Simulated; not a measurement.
# Te2Ru: densities and their differences, part 3 of 3

Aim: see in Te2Ru how the density differs from that of free atoms, which states sit where, where a hole goes, how the density follows a moved atom, how expansion changes the bonding charge and how the functional moves the density. The geometry is as listed and is not relaxed.

DFT PBE, scalar-relativistic, plane waves, PAW. The steps go on from the part before.

## Step 8: The same cell with PBEsol

input.yaml

```yaml
crystal:
  lattice:
    - [5.2915, 0.0, 0.0]
    - [0.0, 6.4043, 0.0]
    - [0.0, 0.0, 4.0118]
  atoms:
    - { symbol: Te, position: [0.2181, 0.3676, 0.0] }
    - { symbol: Te, position: [0.7819, 0.6324, 0.0] }
    - { symbol: Te, position: [0.7181, 0.1324, 0.5] }
    - { symbol: Te, position: [0.2819, 0.8676, 0.5] }
    - { symbol: Ru, position: [0.0, 0.0, 0.0] }
    - { symbol: Ru, position: [0.5, 0.5, 0.5] }
basis:
  ecutwfc: 420
  fft_grid_basis: typed
kpoints:
  mp_grid: { grid: [6, 4, 6] }
hamiltonian:
  xc: pbesol
scf:
  occupations: { method: gaussian, width: 0.05 }
output:
  forces: true
  stress: true
  eigenvalues: true
  bader: true
  write_density: true
  volumetric_format: npy
```

Started as:

```
$ dft run input.yaml --threads 2 --pin off --max-ram 4096MiB --backend cpu --events-out ev --progress --plain --runs-dir out
```

Log:

```text
Warning: RAYON_NUM_THREADS=2 ignored (pool sized by the plan → 2); use --threads N
Engine: dft, x86_64-unknown-linux-gnu
Pseudopotentials: kind: paw
Pseudopotential: Te, paw, valence charge 16, recommended cutoff 420 eV (normal), Te.paw
Pseudopotential: Ru, paw, valence charge 16, recommended cutoff 420 eV (normal), Ru.paw
Functional definition: PBEsol
  exchange = pbesol_x
  correlation = pbesol_c
Crystal: 6 atoms, lattice volume = 135.953 Å³
Basis set: ecut = 420 eV, 2665 PW (Γ), exchange–correlation on 72×90×54 points (8 copies of the dense FFT grid, shifted against one another)
Bands: 58, of which v1, the nominal top of the filled ones, is band 48 counted from 1 (47 counted from 0)
Symmetry: 8 space group operations
Space group: Pnnm (ITA 58), of the structure as read, at distance tolerance 5.1e-5 Å
k-points: 48 of 144
Non-local potential: Te, projectors of the file, l = 0: 2, l = 1: 2, l = 2: 2, l = 3: 2
Non-local potential: Ru, projectors of the file, l = 0: 3, l = 1: 2, l = 2: 2, l = 3: 1
PAW form: soft (Blöchl's): semilocal exchange-correlation on the pseudo side does not see the compensation charge
PAW frozen core: Te, regenerated for the run's functional, and the local potential with it (the file was generated under x = pbe(κ = 0.804, μ = 0.2195149727645171), c = pbe(β = 0.06672455060314922))
PAW frozen core: Ru, regenerated for the run's functional, and the local potential with it (the file was generated under x = pbe(κ = 0.804, μ = 0.2195149727645171), c = pbe(β = 0.06672455060314922))
PAW one-centre angular grid: Te, 590 points (default); XC on 64 Gauss nodes
PAW one-centre angular grid: Ru, 590 points (default); XC on 64 Gauss nodes
Initial density: superposition of atomic densities (neutral atoms: chi_scale 0, normalization atom), corrected by the library's trained network
Initial wavefunctions: pseudopotential atomic-orbital guess
Functional: x = pbesol(κ = 0.804, μ = 0.12345679012345678), c = pbesol(β = 0.046)
SCF iter   1: F=—  HF=-39241.145678 eV  |F-HF|=—  |Δ(HF+E_count)|=         —  Δρ=7.36e-3  dr2=7.67e-2  ethr=1.77e-3  ⟨swp⟩=6.8  Hψ=10547  notcnv=0  defer=15
preconditioner: auto → Resta (q_TF=auto, 2.575 Å⁻¹)  ε∞=6.9  [insulator: Δε(μ)=0.338 eV  Ē_g=8.327 eV  σ=0.050 eV  W_gap=1.00  n_scr=42 (ndim 8)  ℏωp=20.1 eV  f_vac=0.007  D(μ)=0.00/eV (n_scr^D=0)  ε∞_Penn≈6.9]
SCF iter   2: F=—  HF=-39241.133594 eV  |F-HF|=—  |Δ(HF+E_count)|=   1.21e-2  Δρ=3.13e-3  dr2=1.36e-2  ethr=7.99e-5  ⟨swp⟩=2.0  Hψ=4344  notcnv=0  defer=96
SCF iter   3: F=—  HF=-39241.131675 eV  |F-HF|=—  |Δ(HF+E_count)|=   1.92e-3  Δρ=5.02e-4  dr2=2.75e-4  ethr=1.42e-5  ⟨swp⟩=2.1  Hψ=3323  notcnv=0  defer=54
automatic band count: iteration 3 solves 57 bands in place of 58: the levels show a gap, and the empty bands left out lie too high to hold charge; the band table lists the bands solved (type scf.n_extra_bands for more)
SCF iter   4: F=—  HF=-39241.131740 eV  |F-HF|=—  |Δ(HF+E_count)|=   6.52e-5  Δρ=9.02e-5  dr2=9.48e-6  ethr=2.87e-7  ⟨swp⟩=2.0  Hψ=4059  notcnv=0  defer=54
SCF iter   5: F=—  HF=-39241.131758 eV  |F-HF|=—  |Δ(HF+E_count)|=   1.81e-5  Δρ=2.94e-5  dr2=1.32e-6  ethr=9.88e-9  ⟨swp⟩=2.0  Hψ=4769  notcnv=0  defer=54
SCF iter   6: F=-39241.131758 eV  HF=-39241.131758 eV  |F-HF|=1.58e-8  |Δ(HF+E_count)|=   5.10e-7  Δρ=7.22e-6  dr2=7.90e-8  ethr=1.04e-10  ⟨swp⟩=8.1  Hψ=13954  notcnv=0
SCF 1 converged in 6 iterations: F = -39241.131758 eV  dr2 = 7.90e-8
SCF converged after 6 iterations
Free energy (F): -39241.131758 eV
Harris-Foulkes:  -39241.131758 eV  (|F-HF|=1.58e-8)
Internal energy: -39241.131758 eV  (E = F + TS)
E sigma→0 (E₀):  -39241.131758 eV
Entropy (-TS):   -0.000001 eV (-0.000 meV/atom)
Fermi energy:    14.327383 eV
--- Per-component energies (eV) ---
  E_band       = -1127.828805
  E_kinetic    = 1762.744272
  E_local      = -7719.456605  (includes V_loc(G=0)·N_el)
  E_nonlocal   = -536.151604
  E_hartree    = 4119.210508
  E_xc         = -875.839653
  E_vxc        = -898.920082  (∫ρ·V_xc dr)
  E_paw        = -25143.718442  (= ΣΔE_a)
  E_vpaw       = -1974.479077  (= ΣTr[D̂ρ^β])
  E_aug_tail   = -0.001034  (compensation charges beyond the density's cutoff)
  E_ewald      = -10849.925054
  E_core_change = 2.005853  (= ΣΔE_core)
  E_smearing   = -0.000001  (= −TS)
  E_closure    = 0.000000  (closes the sum)
  Σ components = -39241.131758   (vs F -39241.131758, Δ=0.00e0)
--- Forces (eV/Å), atoms counted from 1 ---
  atom   1  Te     0.23457692    -0.10539447    -0.00000000
  atom   2  Te    -0.23457692     0.10539447     0.00000000
  atom   3  Te     0.23457692     0.10539447     0.00000000
  atom   4  Te    -0.23457692    -0.10539447    -0.00000000
  atom   5  Ru     0.00000000     0.00000000     0.00000000
  atom   6  Ru    -0.00000000     0.00000000    -0.00000000
  max |Σ_I F_I| component: 5.55e-17 eV/Å
--- Stress (GPa, compression-positive) ---
       -0.816163      -0.000000       0.000000
       -0.000000      -0.991577      -0.000000
        0.000000      -0.000000      -0.963843
  P = ⅓ Tr σ = -0.9239 GPa (-9.239 kbar)
--- Band table (eV; the first three rows and the last of 48) ---
  k-point 0: bands = ["-58.0779", "-58.0778", "-28.2242", "-28.2212", "-28.1451", "-28.1414", "-28.1276", "-28.1269", "-23.3451", "-23.3411", "-23.2753", "-23.2698", "-23.2573", "-23.2521", "-23.2474", "-23.2465", "-23.2421", "-23.2367", "-23.2290", "-23.2242", "-23.1632", "-23.1601", "-23.1587", "-23.1545", "-23.1448", "-23.1439", "-23.1416", "-23.1410", "0.0400", "1.9280", "3.0949", "3.6752", "7.4941", "8.4912", "9.0564", "10.1133", "10.1850", "10.2932", "10.6974", "10.8704", "11.5164", "12.1872", "12.3242", "12.5086", "12.5626", "12.7189", "13.2691", "13.5096", "15.0818", "15.1841", "16.5927", "17.4112", "17.8374", "18.0710", "18.2967", "18.6275", "19.8772"]
  k-point 1: bands = ["-58.0778", "-58.0777", "-28.2239", "-28.2213", "-28.1457", "-28.1425", "-28.1278", "-28.1272", "-23.3440", "-23.3407", "-23.2752", "-23.2704", "-23.2583", "-23.2504", "-23.2483", "-23.2472", "-23.2425", "-23.2376", "-23.2278", "-23.2238", "-23.1620", "-23.1582", "-23.1576", "-23.1536", "-23.1479", "-23.1472", "-23.1409", "-23.1408", "0.2388", "1.9547", "3.1449", "3.6389", "7.7692", "8.5790", "9.2132", "9.4523", "9.9018", "10.1030", "10.6500", "11.3088", "11.4180", "11.5617", "12.1270", "12.3550", "12.4790", "12.5074", "13.5104", "13.8014", "15.2224", "15.3617", "16.1679", "16.8779", "16.9347", "17.3649", "18.8800", "18.9852", "19.4323"]
  k-point 2: bands = ["-58.0777", "-58.0776", "-28.2231", "-28.2216", "-28.1467", "-28.1449", "-28.1282", "-28.1278", "-23.3416", "-23.3399", "-23.2748", "-23.2719", "-23.2587", "-23.2524", "-23.2479", "-23.2467", "-23.2428", "-23.2397", "-23.2254", "-23.2232", "-23.1593", "-23.1572", "-23.1539", "-23.1537", "-23.1524", "-23.1512", "-23.1407", "-23.1401", "0.7746", "1.8757", "3.2670", "3.5414", "8.3652", "8.6100", "9.1643", "9.3567", "9.4677", "9.8927", "10.0231", "10.6573", "10.8605", "11.8922", "12.2949", "12.3784", "12.4079", "12.6194", "13.3781", "13.3998", "15.0603", "15.4197", "15.5957", "16.1720", "16.2705", "16.5763", "18.2741", "19.4984", "20.3400"]
  k-point 47: bands = ["-58.0776", "-58.0776", "-28.2223", "-28.2223", "-28.1466", "-28.1466", "-28.1283", "-28.1283", "-23.3402", "-23.3402", "-23.2770", "-23.2770", "-23.2529", "-23.2529", "-23.2445", "-23.2445", "-23.2423", "-23.2423", "-23.2267", "-23.2267", "-23.1595", "-23.1595", "-23.1527", "-23.1527", "-23.1474", "-23.1474", "-23.1433", "-23.1433", "1.8561", "1.8561", "2.9063", "2.9063", "8.0395", "8.0395", "8.0920", "8.0920", "10.3108", "10.3108", "10.9540", "10.9540", "12.0265", "12.0265", "12.0694", "12.0694", "12.9089", "12.9089", "13.1442", "13.1442", "15.2085", "15.2085", "16.1380", "16.1380", "16.6332", "16.6332", "19.3995", "19.3995", "19.4096"]
--- Bader charges: 6 sites ---
  site symbol  charge [e]  shift [e]
     0     Te      0.0834     0.0009
     1     Te      0.0834     0.0009
     2     Te      0.0834     0.0009
     3     Te      0.0834     0.0009
     4     Ru     -0.1667     0.0018
     5     Ru     -0.1667     0.0018
  estimated error of the sums over rays = 6.9e-4 e
```

Wall time 44 s (2 threads of Intel Xeon Platinum 8259CL at 2.50GHz (Skylake/Cascade Lake), shared host); peak memory 0.64 GiB.

Density with PBEsol less that of the base run, valid outside the PAW spheres.

The difference in a lattice plane of the grid's cell (edges 5.29 and 6.40 Å, at 0.000 of the third edge), which holds Te and Ru.

Values in 10⁻³ e/Å³, 12 rows by 10 columns:
```
 -6.81 -10.03   1.07   0.71   0.92   1.05   1.01   0.63   0.91   0.83
  1.63   0.95   1.03   0.83   0.99   1.05   0.61  -0.68  -1.12   1.62
 -0.63   0.91   1.20   1.13   1.12   0.88  -0.07   1.31   2.21   1.09
 -0.33   0.68   1.16   1.18   1.14   0.52   0.96  -4.65 -11.08   1.34
 -1.46  -0.75   0.22   0.36   0.76   0.43   0.94  -2.89  -9.75   2.69
 -3.46  -0.02   2.76   1.20  -0.22   0.44  -0.22   1.20   2.76  -0.02
 -1.46   2.69  -9.75  -2.89   0.94   0.43   0.76   0.36   0.22  -0.75
 -0.33   1.34 -11.08  -4.65   0.96   0.52   1.14   1.18   1.16   0.68
 -0.63   1.09   2.21   1.31  -0.07   0.88   1.12   1.13   1.20   0.91
  1.63   1.62  -1.12  -0.68   0.61   1.05   0.99   0.83   1.03   0.95
 -6.81   0.83   0.91   0.63   1.01   1.05   0.92   0.71   1.07 -10.03
 -5.21 -18.06  -0.65   0.87   1   1.04   1   0.87  -0.65 -18.06
```
Columns run along the first of these edges and rows up along the second, over one cell in 10 and 12 even steps from the bottom left corner. Atoms in the plane (fractional): Te at (0.22, 0.37), Te at (0.78, 0.63), Ru at (0.00, 0.00).

How does the change of level move the electrons?

- PBEsol has more density at the edge of the Ru core regions (up to 0.005 e/Å³) and less 1.4 Å from a Te nucleus (by 0.003 e/Å³).
- Bader charges are Te +0.07 and Ru −0.14 e with PBE and Te +0.08 and Ru −0.17 e with PBEsol.
- The gap on the mesh is 0.30 eV with PBE and 0.26 eV with PBEsol.

## Step 9: Outcome

This closing draws on all 3 parts.

| quantity | value |
| --- | --- |
| gap on the mesh | 0.30 eV |
| pressure | 3.9 GPa |
| Bader charges | Te +0.07, Ru -0.14 e |
| the top of the valence band | Te 5p (50 %) and Ru 4d (50 %) |
| the bottom of the conduction band | Ru 4d (50 %), Te 5p (35 %) and Te 5s (15 %) |
| stiffness against the shift of Te1 | 9.8 eV/Å² |
| at 120 % volume | -11.1 GPa, gap 0.12 eV, Bader Te -0.01, Ru +0.02 e |
| with PBEsol | gap 0.26 eV, -0.9 GPa, 44 s against 47 s |

In words: In space (atomic cells sized by Bader volumes, not orbital character) the change of density that the hole brings, screening included, divides as Te about 80 % and Ru about 20 %; this need not match the band edge's orbital character. Ru–Te goes from 2.62 to 2.79 Å with the volume, and the deformation density at its midpoint from +0.09 to +0.07 e/Å³. PBEsol has more density at the edge of the Ru core regions (up to 0.005 e/Å³) and less 1.4 Å from a Te nucleus (by 0.003 e/Å³). Spin-orbit coupling is left out, which matters for the bands of Te.
